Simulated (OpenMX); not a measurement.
Runs of OpenMX 3.8.5 on GaSb. It takes space group F-43m (No. 216, cubic). Conventional cell: a = 6.118 Å, b = 6.118 Å, c = 6.118 Å, α = 90.00°, β = 90.00°, γ = 90.00°. Around Sb (site symmetry -43m) lie 4 Ga at 2.65 Å. Ga (site symmetry -43m) is surrounded by 4 Sb at 2.65 Å. 

```csv
task,level,potentials or basis,cell,k mesh,max SCF cycles,"grid points, held for all volumes",gap on the mesh (eV),pressure (GPa),largest force (eV/Å)
single point,PBE,"OpenMX 2013 PBE set, Sb7.0-s3p2d2, Ga7.0-s3p2d2, grid cutoff 700 Ry","atom 2 moved by [0.0, 0.0212, 0.0212] A",7 × 7 × 7,100,-,none,-,0.26
band structure,LDA,"OpenMX 2013 LDA set, Sb7.0-s3p2d2, Ga7.0-s3p2d2, grid cutoff 500 Ry",as given,9 × 9 × 9,100,-,-,(a),-
single point,PBE,"OpenMX 2013 PBE set, Sb7.0-s3p2d2, Ga7.0-s3p2d2, grid cutoff 700 Ry","atom 1 moved by [0.0, -0.0212, -0.0212] A",7 × 7 × 7,100,-,none,-,0.26
single point,PBE,"OpenMX 2013 PBE set, Sb7.0-s3p2d2, Ga7.0-s3p2d2, grid cutoff 700 Ry",as given,7 × 7 × 7,100,-,none,5.0,-
```

Alike in all rows: no spin polarisation; smearing fermi-dirac 0.05 eV.

**Question.** Estimate the missing entries.

**Answer.** (a) 0.9.

Caveats: the basis of atomic orbitals isn't converged, which shifts pressures, moduli and gaps.

A k mesh can miss the band edges, and the runs leave out spin-orbit coupling on Ga, Sb.

A gap of «none» marks a metal or a gap under the smearing width.

Not every run made on this cell is shown here.

Wall-clock times with 2 atoms in the input: PBE single point (3 runs), 70 to 76 s each on one thread of Arm Neoverse V1; LDA band structure, 99 s on one thread of Intel Xeon Platinum 8375C (Ice Lake). Launch command: `openmx GaSb.dat -nt 1 > GaSb.std`. This isn't a like-for-like benchmark. The hosts were shared with other jobs.
